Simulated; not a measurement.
# MnSe (Fm-3m): a series of runs

One crystal, MnSe, is run at these levels: r2SCAN; tasks: single point, equation of state.

Everything below comes from runs of the program. Logs are shortened: lines on timing, memory, paths and dates and some standing lists are left out, and cuts for length are marked.

**1. The structure**

Symmetry: Fm-3m, No. 225, cubic system. The conventional cell has a = 5.469 Å, b = 5.469 Å, c = 5.469 Å, α = 90.00°, β = 90.00°, γ = 90.00°. Around Se (site symmetry m-3m) lie 6 Mn at 2.73 Å. Around Mn (site symmetry m-3m) lie 6 Se at 2.73 Å.

The cell is a database's computed one.

**2. Single point, r2SCAN, collinear spin, ferromagnetic start, 19.22 Å³/atom (volume scaled by 0.94)**

File input.yaml:

```yaml
crystal:
  lattice:
    - [0.0, 2.6784741167, 2.6784741167]
    - [2.6784741167, 0.0, 2.6784741167]
    - [2.6784741167, 2.6784741167, 0.0]
  atoms:
    - { symbol: Se, position: [0.5, 0.5, 0.5] }
    - { symbol: Mn, position: [0.0, 0.0, 0.0], spin: 4.0 }
hamiltonian:
  xc: r2scan
  pseudopotentials: { kind: paw }
magnetization:
  spin_polarized: true
kpoints:
  mp_grid: { grid: [8, 8, 8] }
scf:
  occupations: { method: fermi_dirac, width: 0.05 }
output:
  forces: true
  stress: true
  eigenvalues: true
```

Potentials or basis: built-in PAW.

Command:

```sh
$ dft run input.yaml --threads 2 --pin off --max-ram 5632MiB --backend cpu --events-out ev --progress --plain --runs-dir out
```

The log of the run:

```text
Warning: RAYON_NUM_THREADS=2 ignored (pool sized by the plan → 2); use --threads N
Engine: dft, aarch64-unknown-linux-gnu
Pseudopotentials: kind: paw
Pseudopotential: Se, paw, valence charge 16, recommended cutoff 500 eV (meta_gga), Se.paw
Pseudopotential: Mn, paw, valence charge 15, recommended cutoff 500 eV (meta_gga), Mn.paw
Functional definition: r2SCAN
  parameter k0 = 0.174
  parameter k1 = 0.065
  parameter a1 = 4.9479
  exchange = r2scan_x(k0 = k0, k1 = k1, a1 = a1)
  correlation = r2scan_c
Crystal: 2 atoms, lattice volume = 38.432 Å³
Basis set: ecut = 500 eV, 941 PW (Γ), exchange–correlation on 120×120×120 points (64 copies of the dense FFT grid, shifted against one another)
Bands: 22, of which v1, the nominal top of the filled ones, is band 16 counted from 1 (15 counted from 0)
Symmetry: 48 space group operations
Space group: Fm-3m (ITA 225), of the structure as read, at distance tolerance 3.4e-5 Å
Magnetic group: BNS 225.116 (UNI 1618), of the structure as read, at distance tolerance 3.4e-5 Å
k-points: 29 of 512
Non-local potential: Se, projectors of the file, l = 0: 2, l = 1: 2, l = 2: 3, l = 3: 1
Non-local potential: Mn, projectors of the file, l = 0: 3, l = 1: 2, l = 2: 3, l = 3: 1
PAW form: soft (Blöchl's): semilocal exchange-correlation on the pseudo side does not see the compensation charge
PAW frozen core: Se, regenerated for the run's functional (the file was generated under x = pbe(κ = 0.804, μ = 0.2195149727645171), c = pbe(β = 0.06672455060314922))
PAW frozen core: Mn, regenerated for the run's functional (the file was generated under x = pbe(κ = 0.804, μ = 0.2195149727645171), c = pbe(β = 0.06672455060314922))
PAW one-centre angular grid: Se, 590 points (default); XC on 160 Gauss nodes
PAW one-centre angular grid: Mn, 590 points (default); XC on 160 Gauss nodes
Initial density: superposition of atomic densities (chi_scale 0.1, normalization cell, long waves kept (reshape's long-wave potential 0.00 eV rms))
Starting moments: Σ|m| = 4 μB on 1 of 2 sites
Initial wavefunctions: pseudopotential atomic-orbital guess
Functional: x = r2scan, c = r2scan; τ floored in thin density (d = 2e-4 eV/Å³)
SCF iter   1: F=—  HF=-9384.110660 eV  |F-HF|=—  |Δ(HF+E_count)|=         —  Δρ=1.06e-1 (↑1.06e-1 ↓3.38e-2)  dr2=7.02e0  dr2_τ=1.53e-2  dr2_m=5.61e-1  M=4.410 μB ∫|m|=4.414 μB  β_m=1.00  ethr=3.10e-3  ⟨swp⟩=4.9  Hψ=5069  notcnv=0
Mixer restart at iter 1: flushing history
preconditioner: auto → Kerker (q_TF=auto, 2.632 Å⁻¹)  [metal: Δε(μ)=0.039 eV  Ē_g=9.973 eV  σ=0.050 eV  W_gap=0.19  n_scr=14 (ndim 8)  ℏωp=21.6 eV  f_vac=0.000  D(μ)=1.58/eV (n_scr^D=14)]
spin=Collinear: Kerker preconditioning applied to the charge; magnetization (m = ρ↑ − ρ↓) channel mixes plain (no charge-response kernel on spin).
SCF iter   2: F=—  HF=-9383.632374 eV  |F-HF|=—  |Δ(HF+E_count)|=   4.78e-1  Δρ=3.52e-2 (↑3.52e-2 ↓3.07e-2)  dr2=1.91e0  dr2_τ=1.89e-2  dr2_m=8.10e-3  M=4.628 μB ∫|m|=4.636 μB  β_m=1.00  ethr=3.10e-3  ⟨swp⟩=2.8  Hψ=3097  notcnv=0  defer=21  κ⁻¹=1.0e0(r=1)
[... 14 lines left out ...]
SCF iter  16: F=—  HF=-9383.800663 eV  |F-HF|=—  |Δ(HF+E_count)|=   5.84e-7  Δρ=7.37e-6 (↑7.37e-6 ↓4.70e-6)  dr2=3.74e-8  dr2_τ=3.49e-10  dr2_m=1.52e-9  M=4.945 μB ∫|m|=4.952 μB  β_m=1.00  ethr=3.04e-10  ⟨swp⟩=2.0  Hψ=2181  notcnv=0  defer=38  κ⁻¹=3.0e-6(r=8)
SCF iter  17: F=—  HF=-9383.800663 eV  |F-HF|=—  |Δ(HF+E_count)|=   7.28e-8  Δρ=3.05e-6 (↑3.05e-6 ↓2.49e-6)  dr2=8.00e-9  dr2_τ=8.09e-11  dr2_m=1.70e-10  M=4.945 μB ∫|m|=4.952 μB  β_m=1.00  ethr=1.21e-10  ⟨swp⟩=2.3  Hψ=2164  notcnv=0  defer=38  κ⁻¹=1.5e-6(r=8)
SCF iter  18: F=-9383.800663 eV  HF=-9383.800663 eV  |F-HF|=2.73e-11  |Δ(HF+E_count)|=   7.93e-9  Δρ=1.11e-6 (↑1.11e-6 ↓6.72e-7)  dr2=5.98e-10  dr2_τ=1.70e-11  dr2_m=5.65e-11  M=4.945 μB ∫|m|=4.952 μB  ethr=2.58e-11  ⟨swp⟩=4.2  Hψ=4657  notcnv=0
SCF 1 converged in 18 iterations: F = -9383.800663 eV  dr2 = 5.98e-10
this state was not tested for a lower state beside it, because the mixer in use, unlike msr1, does not test its closes by its own steps (another_mixer; see scf.mixing.algorithm and scf.lower_state_search)
SCF converged after 18 iterations
Magnetization: 4.9447 μB (17.9723 up, 13.0277 down)
Absolute magnetization: 4.9450 μB (∫|ρ↑−ρ↓|, with the PAW one-centre terms)
Spin contamination: 0.0206 ħ² per cell (⟨S²⟩ above its minimum at these occupations)
Per-site moments (μB) at R_I (Å): [(0.14976323228598046, 1.10487057313875), (4.458241816986648, 1.10487057313875)]
Free energy (F): -9383.800663 eV
Harris-Foulkes:  -9383.800663 eV  (|F-HF|=2.73e-11)
Internal energy: -9383.796557 eV  (E = F + TS)
E sigma→0 (E₀):  -9383.798610 eV
Entropy (-TS):   -0.004106 eV (-2.053 meV/atom)
Fermi energy:    11.981418 eV
--- Per-component energies (eV) ---
  E_band       = -657.392961
  E_kinetic    = 419.787512
  E_local      = -4320.718867  (includes V_loc(G=0)·N_el)
  E_nonlocal   = -339.953522
  E_hartree    = 1976.104824
  E_xc         = -206.328572
  E_vxc        = -264.194935  (∫ρ·V_xc dr)
  E_paw        = -3243.640215  (= ΣΔE_a)
  E_vpaw       = -120.344660  (= ΣTr[D̂ρ^β])
  E_aug_tail   = -0.000206  (compensation charges beyond the density's cutoff)
  E_vtau       = 15.823516  (kinetic-family band-sum trace: ∫τ·v_τ [+ j·A + Jᵃ·Aᵃ] dr)
  E_ewald      = -3666.999697
  E_core_change = -2.047813  (= ΣΔE_core)
  E_smearing   = -0.004106  (= −TS)
  E_closure    = -0.000000  (closes the sum)
  Σ components = -9383.800663   (vs F -9383.800663, Δ=0.00e0)
--- Forces (eV/Å), atoms counted from 1 ---
  atom   1  Se     0.00000000     0.00000000    -0.00000000
  atom   2  Mn    -0.00000000    -0.00000000     0.00000000
  max |Σ_I F_I| component: 6.18e-30 eV/Å
--- Stress (GPa, compression-positive) ---
        4.682550      -0.000000      -0.000000
        0.000000       4.682550       0.000000
       -0.000000       0.000000       4.682550
  P = ⅓ Tr σ = 4.6826 GPa (46.826 kbar)
--- Band table (eV; the first three rows and the last of 58) ---
  k-point 0 ↑: bands = ["-74.0453", "-41.5348", "-41.5348", "-41.5348", "-36.8137", "-36.8137", "-36.8034", "-36.8034", "-36.8034", "-3.5648", "7.6503", "7.6503", "7.6503", "7.7361", "7.7361", "10.1815", "10.1815", "10.1815", "13.6327", "20.5092", "20.5092", "20.5092"]
  k-point 1 ↑: bands = ["-74.0453", "-41.5356", "-41.5350", "-41.5350", "-36.8135", "-36.8135", "-36.8034", "-36.8033", "-36.8033", "-3.4086", "7.4352", "7.4494", "7.4494", "7.7188", "7.7188", "9.2348", "10.5170", "10.5170", "14.7016", "19.3185", "20.3157", "20.3157"]
  k-point 2 ↑: bands = ["-74.0452", "-41.5375", "-41.5354", "-41.5354", "-36.8132", "-36.8132", "-36.8033", "-36.8031", "-36.8031", "-2.9867", "6.3448", "6.9611", "6.9611", "7.8525", "7.8525", "8.5173", "11.1804", "11.1804", "15.5282", "18.9005", "18.9005", "19.1287"]
  k-point 28 ↓: bands = ["-67.8067", "-36.7740", "-36.7726", "-36.7658", "-36.7658", "-36.7651", "-35.3239", "-35.3239", "-35.3199", "-1.6922", "6.9318", "6.9318", "7.6378", "13.5269", "13.5333", "13.5333", "13.9759", "14.0862", "18.2863", "19.7268", "20.4121", "20.4121"]
```

Run time: 7.3 s. Hardware: 2 threads of Arm Neoverse V2, shared host; peak memory 0.47 GiB.

What came out:

- Free energy: -9383.8007 eV
- Pressure: 4.7 GPa
- Band gap on the k mesh: none (metal or under the smearing width)
- Net moment: 4.94 μB per cell
- Absolute moment: 4.94 μB per cell
- Site moments: Se +0.15; Mn +4.46 μB

Caveat: the magnetic or orbital state may not be the lowest; a cell with one magnetic atom can't hold antiferromagnetic order, which such compounds often take; semilocal functionals often make such compounds metallic where correlation or magnetic order opens a gap, which also shifts bond lengths; the PAW data sets come from PBE, with cores solved anew for the run's functional, which leaves a small shift of forces and pressure.

**3. Single point, r2SCAN, collinear spin, ferromagnetic start, 19.62 Å³/atom (volume scaled by 0.96)**

input.yaml, as its differences from that of step 2:

```diff
@@ -2,5 +2,5 @@
   lattice:
-    - [0.0, 2.6784741167, 2.6784741167]
-    - [2.6784741167, 0.0, 2.6784741167]
-    - [2.6784741167, 2.6784741167, 0.0]
+    - [0.0, 2.697337232, 2.697337232]
+    - [2.697337232, 0.0, 2.697337232]
+    - [2.697337232, 2.697337232, 0.0]
   atoms:
```

Potentials or basis: built-in PAW.

Command:

```sh
$ dft run input.yaml --threads 2 --pin off --max-ram 5632MiB --backend cpu --events-out ev --progress --plain --runs-dir out
```

Wall time 7.2 s (2 threads of Arm Neoverse V2, shared host); peak memory 0.47 GiB.

It converged, with:

```yaml
Free_energy: -9383.8203 eV
Pressure: 3.0 GPa
Band_gap_on_the_k_mesh: none (metal or under the smearing width)
Net_moment: 4.96 μB per cell
Absolute_moment: 4.96 μB per cell
Site_moments: Se +0.15; Mn +4.48 μB
```

Caveat: the magnetic or orbital state may not be the lowest; a cell with one magnetic atom can't hold antiferromagnetic order, which such compounds often take; semilocal functionals often make such compounds metallic where correlation or magnetic order opens a gap, which also shifts bond lengths; the PAW data sets come from PBE, with cores solved anew for the run's functional, which leaves a small shift of forces and pressure.

**4. Single point, r2SCAN, collinear spin, ferromagnetic start, 20.03 Å³/atom (volume scaled by 0.98)**

input.yaml, as its differences from that of step 3:

```diff
@@ -2,5 +2,5 @@
   lattice:
-    - [0.0, 2.697337232, 2.697337232]
-    - [2.697337232, 0.0, 2.697337232]
-    - [2.697337232, 2.697337232, 0.0]
+    - [0.0, 2.7159401456, 2.7159401456]
+    - [2.7159401456, 0.0, 2.7159401456]
+    - [2.7159401456, 2.7159401456, 0.0]
   atoms:
```

Command:

```sh
$ dft run input.yaml --threads 2 --pin off --max-ram 5632MiB --backend cpu --events-out ev --progress --plain --runs-dir out
```

Run time: 7.3 s. Hardware: 2 threads of Arm Neoverse V2, shared host; peak memory 0.47 GiB.

It converged, with:

* Free energy: -9383.8314 eV
* Pressure: 1.4 GPa
* Band gap on the k mesh: none (metal or under the smearing width)
* Net moment: 4.98 μB per cell
* Absolute moment: 4.98 μB per cell
* Site moments: Se +0.15; Mn +4.51 μB

Caveat: the magnetic or orbital state may not be the lowest; a cell with one magnetic atom can't hold antiferromagnetic order, which such compounds often take; semilocal functionals often make such compounds metallic where correlation or magnetic order opens a gap, which also shifts bond lengths; the PAW data sets come from PBE, with cores solved anew for the run's functional, which leaves a small shift of forces and pressure.

**5. Single point, r2SCAN, collinear spin, ferromagnetic start, 20.44 Å³/atom**

input.yaml, as its differences from that of step 4:

```diff
@@ -2,5 +2,5 @@
   lattice:
-    - [0.0, 2.7159401456, 2.7159401456]
-    - [2.7159401456, 0.0, 2.7159401456]
-    - [2.7159401456, 2.7159401456, 0.0]
+    - [0.0, 2.7342916492, 2.7342916492]
+    - [2.7342916492, 0.0, 2.7342916492]
+    - [2.7342916492, 2.7342916492, 0.0]
   atoms:
@@ -21 +21,5 @@
   eigenvalues: true
+  write_density: true
+  write_potential: true
+  elf: true
+  volumetric_format: npy
```

Command:

```sh
$ dft run input.yaml --threads 2 --pin off --max-ram 5632MiB --backend cpu --events-out ev --progress --plain --runs-dir out
```

Run time: 8.1 s. Hardware: 2 threads of Arm Neoverse V2, shared host; peak memory 0.48 GiB.

It converged, with:

```
Free energy            : -9383.8349 eV
Pressure               : 0.0 GPa
Band gap on the k mesh : none (metal or under the smearing width)
Net moment             : 4.99 μB per cell
Absolute moment        : 4.99 μB per cell
Site moments           : Se +0.14; Mn +4.53 μB
```

Caveat: the magnetic or orbital state may not be the lowest; a cell with one magnetic atom can't hold antiferromagnetic order, which such compounds often take; semilocal functionals often make such compounds metallic where correlation or magnetic order opens a gap, which also shifts bond lengths; the PAW data sets come from PBE, with cores solved anew for the run's functional, which leaves a small shift of forces and pressure.

**6. Single point, r2SCAN, collinear spin, ferromagnetic start, 20.85 Å³/atom (volume scaled by 1.02)**

File input.yaml:

```yaml
crystal:
  lattice:
    - [0.0, 2.7524000686, 2.7524000686]
    - [2.7524000686, 0.0, 2.7524000686]
    - [2.7524000686, 2.7524000686, 0.0]
  atoms:
    - { symbol: Se, position: [0.5, 0.5, 0.5] }
    - { symbol: Mn, position: [0.0, 0.0, 0.0], spin: 4.0 }
hamiltonian:
  xc: r2scan
  pseudopotentials: { kind: paw }
magnetization:
  spin_polarized: true
kpoints:
  mp_grid: { grid: [8, 8, 8] }
scf:
  occupations: { method: fermi_dirac, width: 0.05 }
output:
  forces: true
  stress: true
  eigenvalues: true
```

Potentials or basis: built-in PAW.

Command:

```sh
$ dft run input.yaml --threads 2 --pin off --max-ram 5632MiB --backend cpu --events-out ev --progress --plain --runs-dir out
```

Run time: 7.3 s. Hardware: 2 threads of Arm Neoverse V2, shared host; peak memory 0.48 GiB.

Results (log left out):

| Quantity | Value |
| --- | --- |
| Free energy | -9383.8312 eV |
| Pressure | -1.4 GPa |
| Band gap on the k mesh | 0.14 eV, indirect (least direct gap 1.68 eV) |
| Net moment | 4.99 μB per cell |
| Absolute moment | 5.00 μB per cell |
| Site moments | Se +0.14; Mn +4.55 μB |

Caveat: the magnetic or orbital state may not be the lowest; a cell with one magnetic atom can't hold antiferromagnetic order, which such compounds often take; the PAW data sets come from PBE, with cores solved anew for the run's functional, which leaves a small shift of forces and pressure.

**7. Single point, r2SCAN, collinear spin, ferromagnetic start, 21.26 Å³/atom (volume scaled by 1.04)**

input.yaml, as its differences from that of step 6:

```diff
@@ -2,5 +2,5 @@
   lattice:
-    - [0.0, 2.7524000686, 2.7524000686]
-    - [2.7524000686, 0.0, 2.7524000686]
-    - [2.7524000686, 2.7524000686, 0.0]
+    - [0.0, 2.7702732972, 2.7702732972]
+    - [2.7702732972, 0.0, 2.7702732972]
+    - [2.7702732972, 2.7702732972, 0.0]
   atoms:
```

Command:

```sh
$ dft run input.yaml --threads 2 --pin off --max-ram 5632MiB --backend cpu --events-out ev --progress --plain --runs-dir out
```

Wall time 7.3 s (2 threads of Arm Neoverse V2, shared host); peak memory 0.48 GiB.

Results (log left out):

```yaml
Free_energy: -9383.8210 eV
Pressure: -2.6 GPa
Band_gap_on_the_k_mesh: 0.26 eV, indirect (least direct gap 1.73 eV)
Net_moment: 5.00 μB per cell
Absolute_moment: 5.00 μB per cell
Site_moments: Se +0.13; Mn +4.56 μB
```

Caveat: the magnetic or orbital state may not be the lowest; a cell with one magnetic atom can't hold antiferromagnetic order, which such compounds often take; the PAW data sets come from PBE, with cores solved anew for the run's functional, which leaves a small shift of forces and pressure.

**8. Single point, r2SCAN, collinear spin, ferromagnetic start, 21.67 Å³/atom (volume scaled by 1.06)**

input.yaml, as its differences from that of step 7:

```diff
@@ -2,5 +2,5 @@
   lattice:
-    - [0.0, 2.7702732972, 2.7702732972]
-    - [2.7702732972, 0.0, 2.7702732972]
-    - [2.7702732972, 2.7702732972, 0.0]
+    - [0.0, 2.7879188258, 2.7879188258]
+    - [2.7879188258, 0.0, 2.7879188258]
+    - [2.7879188258, 2.7879188258, 0.0]
   atoms:
@@ -21 +21,5 @@
   eigenvalues: true
+  write_density: true
+  write_potential: true
+  elf: true
+  volumetric_format: npy
```

Command:

```sh
$ dft run input.yaml --threads 2 --pin off --max-ram 5632MiB --backend cpu --events-out ev --progress --plain --runs-dir out
```

Wall time 8.3 s (2 threads of Arm Neoverse V2, shared host); peak memory 0.48 GiB.

Results (log left out):

| Quantity | Value |
| --- | --- |
| Free energy | -9383.8046 eV |
| Pressure | -3.8 GPa |
| Band gap on the k mesh | 0.38 eV, indirect (least direct gap 1.78 eV) |
| Net moment | 5.00 μB per cell |
| Absolute moment | 5.00 μB per cell |
| Site moments | Se +0.13; Mn +4.58 μB |

Caveat: the magnetic or orbital state may not be the lowest; a cell with one magnetic atom can't hold antiferromagnetic order, which such compounds often take; the PAW data sets come from PBE, with cores solved anew for the run's functional, which leaves a small shift of forces and pressure.

**9. Equation of state, r2SCAN, collinear spin, ferromagnetic start**

Potentials or basis: built-in PAW.

No new run: the results of the series are fitted here.

Results:

| Quantity | Value |
| --- | --- |
| Equilibrium volume | 20.43 Å³/atom |
| Bulk modulus | 70 GPa |
| Pressure derivative of the bulk modulus | 3.0 |

Energy against volume, from the lowest point:
| volume (Å³/atom) | energy (meV/atom) |
| --- | --- |
| 19.216 | 17.11 |
| 19.625 | 7.30 |
| 20.034 | 1.74 |
| 20.443 | 0.00 |
| 20.851 | 1.82 |
| 21.260 | 6.96 |
| 21.669 | 15.13 |

Caveat: the magnetic or orbital state may not be the lowest; the PAW data sets were made with another functional, which shifts forces and pressure a little.
